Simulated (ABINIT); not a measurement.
# BiSe (Fm-3m) in ABINIT: settings compared

One crystal, BiSe, is run at these levels: LDA, PBEsol; tasks: equation of state.

Program: ABINIT 10.8.3 (patched build). These are calculated values, not measurements. Logs are shortened: lines on timing, memory, paths and dates and some standing lists are left out, and cuts for length are marked. The log counts tension as positive stress, the text compression.

### 1 The crystal as given

The structure is cubic, space group Fm-3m (No. 225). Conventional cell: a = 5.990 Å, b = 5.990 Å, c = 5.990 Å, α = 90.00°, β = 90.00°, γ = 90.00°. Bi (site symmetry m-3m) has 6 Se at 3.00 Å as nearest neighbours. Se (site symmetry m-3m) has 6 Bi at 3.00 Å as nearest neighbours.

Measurements of this composition are mostly on another form, of space group No. 164.

### 2 Equation of state, LDA

The input, run.abi:

```
# Datasets: one volume each
ndtset 7
getwfk -1
scalecart1 3*0.9795861087
scalecart2 3*0.9864848297
scalecart3 3*0.9932883884
scalecart4 3*1.0000000000
scalecart5 3*1.0066227096
scalecart6 3*1.0131594038
scalecart7 3*1.0196128224

# Pseudopotentials
pp_dirpath "./"
pseudos "Bi.LDA_PW-JTH.xml, Se.LDA_PW-JTH.xml"

# Structure
acell 8.0040665623 8.0040665623 8.0040665623
rprim
     0.0000000000     0.7071067812     0.7071067812
     0.7071067812     0.0000000000     0.7071067812
     0.7071067812     0.7071067812     0.0000000000
ntypat 2
znucl 83 34
natom 2
typat 1 2
xred
     0.0000000000     0.0000000000     0.0000000000
     0.5000000000     0.5000000000     0.5000000000

# Plane-wave basis
ecut 30.0
pawecutdg 52.0

# k points
kptopt 1
ngkpt 8 8 8
nshiftk 1
shiftk 0.0 0.0 0.0

# Exchange and correlation
ixc 7

# Bands and occupations
nband 15
occopt 3
tsmear 0.05 eV

# SCF cycle
nstep 100
tolvrs 1.0e-9

# Output
iomode 3
prtwf 1
prtden 0
prteig 0
prtebands 0
```

Potentials or basis: JTH PAW LDA v2.0.

Started as:

```sh
$ abinit run.abi > log 2>&1
```

run.abo:

```text
.Version 10.8.3 of ABINIT
 DATASET    1 : space group Fm -3 m (#225); Bravais cF (face-center cubic)
================================================================================
 Values of the parameters that define the memory need for DATASET  1.
     intxc =       0    ionmov =       0      iscf =      17    lmnmax =      18
     lnmax =       6     mgfft =      40  mpssoang =       3    mqgrid =    3001
     natom =       2  nloc_mem =       2    nspden =       1   nspinor =       1
    nsppol =       1      nsym =      48    n1xccc =       1    ntypat =       2
    occopt =       3   xclevel =       1
       mpw =        2698          nfft =       64000          nkpt =          29
 PAW method is used; the additional fine FFT grid is defined by:
   mgfftf=        54    nfftf =    157464
================================================================================
================================================================================
[... 71 lines left out ...]
 DATASET    7 : space group Fm -3 m (#225); Bravais cF (face-center cubic)
================================================================================
 Values of the parameters that define the memory need for DATASET  7.
     intxc =       0    ionmov =       0      iscf =      17    lmnmax =      18
     lnmax =       6     mgfft =      45  mpssoang =       3    mqgrid =    3001
     natom =       2  nloc_mem =       2    nspden =       1   nspinor =       1
    nsppol =       1      nsym =      48    n1xccc =       1    ntypat =       2
    occopt =       3   xclevel =       1
       mpw =        3042          nfft =       91125          nkpt =          29
 PAW method is used; the additional fine FFT grid is defined by:
   mgfftf=        54    nfftf =    157464
================================================================================
================================================================================

--------------------------------------------------------------------------------
------------- Echo of variables that govern the present computation ------------
--------------------------------------------------------------------------------
 -outvars: echo values of preprocessed input variables --------
            acell      8.0040665623E+00  8.0040665623E+00  8.0040665623E+00 Bohr
              amu      2.08980370E+02  7.89600000E+01
             ecut      3.00000000E+01 Hartree
           getwfk          -1
              ixc           7
           jdtset        1    2    3    4    5    6    7
         kptrlatt        8    0    0      0    8    0      0    0    8
          kptrlen1     6.27253793E+01
          kptrlen2     6.31671219E+01
          kptrlen3     6.36027710E+01
          kptrlen4     6.40325325E+01
          kptrlen5     6.44566014E+01
          kptrlen6     6.48751625E+01
          kptrlen7     6.52883912E+01
            natom           2
            nband          15
           ndtset           7
            ngfft1         40      40      40
            ngfft2         40      40      40
            ngfft3         40      40      40
            ngfft4         40      40      40
            ngfft5         40      40      40
            ngfft6         40      40      40
            ngfft7         45      45      45
          ngfftdg          54      54      54
             nkpt          29
            nstep         100
             nsym          48
           ntypat           2
           occopt           3
        pawecutdg      5.20000000E+01 Hartree
           prtden           0
        prtebands           0
           prteig           0
            rprim1     0.0000000000E+00  6.9267198023E-01  6.9267198023E-01
                       6.9267198023E-01  0.0000000000E+00  6.9267198023E-01
                       6.9267198023E-01  6.9267198023E-01  0.0000000000E+00
            rprim2     0.0000000000E+00  6.9755011263E-01  6.9755011263E-01
                       6.9755011263E-01  0.0000000000E+00  6.9755011263E-01
                       6.9755011263E-01  6.9755011263E-01  0.0000000000E+00
            rprim3     0.0000000000E+00  7.0236095512E-01  7.0236095512E-01
                       7.0236095512E-01  0.0000000000E+00  7.0236095512E-01
                       7.0236095512E-01  7.0236095512E-01  0.0000000000E+00
            rprim4     0.0000000000E+00  7.0710678120E-01  7.0710678120E-01
                       7.0710678120E-01  0.0000000000E+00  7.0710678120E-01
                       7.0710678120E-01  7.0710678120E-01  0.0000000000E+00
            rprim5     0.0000000000E+00  7.1178974407E-01  7.1178974407E-01
                       7.1178974407E-01  0.0000000000E+00  7.1178974407E-01
                       7.1178974407E-01  7.1178974407E-01  0.0000000000E+00
            rprim6     0.0000000000E+00  7.1641188486E-01  7.1641188486E-01
                       7.1641188486E-01  0.0000000000E+00  7.1641188486E-01
                       7.1641188486E-01  7.1641188486E-01  0.0000000000E+00
            rprim7     0.0000000000E+00  7.2097514092E-01  7.2097514092E-01
                       7.2097514092E-01  0.0000000000E+00  7.2097514092E-01
                       7.2097514092E-01  7.2097514092E-01  0.0000000000E+00
          spgroup         225
           tolvrs      1.00000000E-09
           tsmear      1.83746611E-03 Hartree
            typat      1  2
           useylm           1
           xangst1     0.0000000000E+00  0.0000000000E+00  0.0000000000E+00
                       2.9338603936E+00  2.9338603936E+00  2.9338603936E+00
           xangst2     0.0000000000E+00  0.0000000000E+00  0.0000000000E+00
                       2.9545220630E+00  2.9545220630E+00  2.9545220630E+00
           xangst3     0.0000000000E+00  0.0000000000E+00  0.0000000000E+00
                       2.9748987213E+00  2.9748987213E+00  2.9748987213E+00
           xangst4     0.0000000000E+00  0.0000000000E+00  0.0000000000E+00
                       2.9949999980E+00  2.9949999980E+00  2.9949999980E+00
           xangst5     0.0000000000E+00  0.0000000000E+00  0.0000000000E+00
                       3.0148350133E+00  3.0148350133E+00  3.0148350133E+00
           xangst6     0.0000000000E+00  0.0000000000E+00  0.0000000000E+00
                       3.0344124124E+00  3.0344124124E+00  3.0344124124E+00
           xangst7     0.0000000000E+00  0.0000000000E+00  0.0000000000E+00
                       3.0537404011E+00  3.0537404011E+00  3.0537404011E+00
            xcart1     0.0000000000E+00  0.0000000000E+00  0.0000000000E+00
                       5.5441926356E+00  5.5441926356E+00  5.5441926356E+00
            xcart2     0.0000000000E+00  0.0000000000E+00  0.0000000000E+00
                       5.5832375320E+00  5.5832375320E+00  5.5832375320E+00
            xcart3     0.0000000000E+00  0.0000000000E+00  0.0000000000E+00
                       5.6217438356E+00  5.6217438356E+00  5.6217438356E+00
            xcart4     0.0000000000E+00  0.0000000000E+00  0.0000000000E+00
                       5.6597297434E+00  5.6597297434E+00  5.6597297434E+00
            xcart5     0.0000000000E+00  0.0000000000E+00  0.0000000000E+00
                       5.6972124899E+00  5.6972124899E+00  5.6972124899E+00
            xcart6     0.0000000000E+00  0.0000000000E+00  0.0000000000E+00
                       5.7342084125E+00  5.7342084125E+00  5.7342084125E+00
            xcart7     0.0000000000E+00  0.0000000000E+00  0.0000000000E+00
                       5.7707330177E+00  5.7707330177E+00  5.7707330177E+00
             xred      0.0000000000E+00  0.0000000000E+00  0.0000000000E+00
                       5.0000000000E-01  5.0000000000E-01  5.0000000000E-01
            znucl       83.00000   34.00000

================================================================================

 chkinp: Checking input parameters for consistency, jdtset=   1.

 chkinp: Checking input parameters for consistency, jdtset=   2.
[... 40 lines left out ...]
 getcut: wavevector=  0.0000  0.0000  0.0000  ngfft=  54  54  54
         ecut(hartree)=     52.000   => boxcut(ratio)=   2.12238

--- Pseudopotential description ------------------------------------------------
- pspini: atom type   1  psp file is ./Bi.LDA_PW-JTH.xml
 Pseudopotential format is: paw10
 basis_size (lnmax)=  6 (lmn_size= 18), orbitals=   0   0   1   1   2   2
 Spheres core radius: rc_sph= 2.41230754
 Shapefunction is BESSEL type: shapef(r,l)=aa(1,l)*jl(q(1,l)*r)+aa(2,l)*jl(q(2,l)*r)
 Radius for shape functions =  2.20555141
 Compensation charge density is not taken into account in XC energy/potential

- pspini: atom type   2  psp file is ./Se.LDA_PW-JTH.xml
 Pseudopotential format is: paw10
 basis_size (lnmax)=  4 (lmn_size=  8), orbitals=   0   0   1   1
 Spheres core radius: rc_sph= 2.21132333
 Shapefunction is BESSEL type: shapef(r,l)=aa(1,l)*jl(q(1,l)*r)+aa(2,l)*jl(q(2,l)*r)
 Radius for shape functions =  2.00656599
 Compensation charge density is not taken into account in XC energy/potential

   1.19844508E+03                                ecore*ucvol(ha*bohr**3)
--------------------------------------------------------------------------------

[... 1248 lines left out ...]
-Cartesian components of stress tensor (GPa)         [Pressure= -2.7472E+00 GPa]
- sigma(1 1)=  2.74719947E+00  sigma(3 2)=  0.00000000E+00
- sigma(2 2)=  2.74719947E+00  sigma(3 1)=  0.00000000E+00
- sigma(3 3)=  2.74719947E+00  sigma(2 1)=  0.00000000E+00

== END DATASET(S) ==============================================================
================================================================================

 -outvars: echo values of variables after computation  --------
            acell      8.0040665623E+00  8.0040665623E+00  8.0040665623E+00 Bohr
           etotal1    -8.2051760030E+01
           etotal2    -8.2053007755E+01
           etotal3    -8.2053820955E+01
           etotal4    -8.2054242845E+01
           etotal5    -8.2054313018E+01
           etotal6    -8.2054066049E+01
           etotal7    -8.2053535106E+01
            fcart1    -0.0000000000E+00 -0.0000000000E+00 -0.0000000000E+00
                      -0.0000000000E+00 -0.0000000000E+00 -0.0000000000E+00
            fcart2    -0.0000000000E+00 -0.0000000000E+00 -0.0000000000E+00
                      -0.0000000000E+00 -0.0000000000E+00 -0.0000000000E+00
            fcart3    -0.0000000000E+00 -0.0000000000E+00 -0.0000000000E+00
                      -0.0000000000E+00 -0.0000000000E+00 -0.0000000000E+00
            fcart4    -0.0000000000E+00 -0.0000000000E+00 -0.0000000000E+00
                      -0.0000000000E+00 -0.0000000000E+00 -0.0000000000E+00
            fcart5    -0.0000000000E+00 -0.0000000000E+00 -0.0000000000E+00
                      -0.0000000000E+00 -0.0000000000E+00 -0.0000000000E+00
[... 38 lines left out ...]
                       0.0000000000E+00  0.0000000000E+00  0.0000000000E+00
           xangst1     0.0000000000E+00  0.0000000000E+00  0.0000000000E+00
                       2.9338603936E+00  2.9338603936E+00  2.9338603936E+00
           xangst2     0.0000000000E+00  0.0000000000E+00  0.0000000000E+00
                       2.9545220630E+00  2.9545220630E+00  2.9545220630E+00
           xangst3     0.0000000000E+00  0.0000000000E+00  0.0000000000E+00
                       2.9748987213E+00  2.9748987213E+00  2.9748987213E+00
           xangst4     0.0000000000E+00  0.0000000000E+00  0.0000000000E+00
                       2.9949999980E+00  2.9949999980E+00  2.9949999980E+00
           xangst5     0.0000000000E+00  0.0000000000E+00  0.0000000000E+00
                       3.0148350133E+00  3.0148350133E+00  3.0148350133E+00
           xangst6     0.0000000000E+00  0.0000000000E+00  0.0000000000E+00
                       3.0344124124E+00  3.0344124124E+00  3.0344124124E+00
           xangst7     0.0000000000E+00  0.0000000000E+00  0.0000000000E+00
                       3.0537404011E+00  3.0537404011E+00  3.0537404011E+00
             xred      0.0000000000E+00  0.0000000000E+00  0.0000000000E+00
                       5.0000000000E-01  5.0000000000E-01  5.0000000000E-01
 Calculation completed.
```

It took 4.4 min on 1 thread of Arm Neoverse V1, shared host; peak memory 0.2 GiB.

What came out:

```
Equilibrium volume                      : 27.25 Å³/atom
Bulk modulus                            : 67 GPa
Pressure derivative of the bulk modulus : 4.3
```

Energy against volume, from the lowest point:
```csv
volume (Å³/atom),energy (meV/atom)
25.253,34.74
25.791,17.76
26.328,6.69
26.865,0.95
27.403,0.00
27.940,3.36
28.477,10.58
```

Caveat: pressures at fixed basis lie under the slope of the energies; spin-orbit coupling is left out, which moves the levels of the heavy elements.

### 3 Equation of state, PBEsol

run.abi: that of step 2 with these lines changed.

```diff
@@ -13,3 +13,3 @@
 pp_dirpath "./"
-pseudos "Bi.LDA_PW-JTH.xml, Se.LDA_PW-JTH.xml"
+pseudos "Bi.GGA_PBE-JTH.xml, Se.GGA_PBE-JTH.xml"
 
@@ -30,4 +30,5 @@
 # Plane-wave basis
-ecut 30.0
-pawecutdg 52.0
+ecut 22.0
+pawecutdg 44.0
+pawxcdev 0
 
@@ -40,3 +41,3 @@
 # Exchange and correlation
-ixc 7
+ixc -116133
```

Potentials or basis: JTH PAW PBE v2.0.

Started as:

```sh
$ abinit run.abi > log 2>&1
```

Wall time 3.7 min (1 thread of Arm Neoverse V1, shared host); peak memory 0.17 GiB.

The run converged. Its results:

* Equilibrium volume: 27.89 Å³/atom
* Bulk modulus: 63 GPa
* Pressure derivative of the bulk modulus: 4.4

Energy against volume, from the lowest point:
| volume (Å³/atom) | energy (meV/atom) |
| --- | --- |
| 25.253 | 58.94 |
| 25.791 | 36.02 |
| 26.328 | 19.24 |
| 26.865 | 8.00 |
| 27.403 | 1.76 |
| 27.940 | 0.00 |
| 28.477 | 2.30 |

Caveat: pressures at fixed basis lie under the slope of the energies; the PAW data sets were made with another functional, which shifts forces and pressure a little; spin-orbit coupling is left out, which moves the levels of the heavy elements. Zero-point motion and thermal expansion aren't in these numbers.
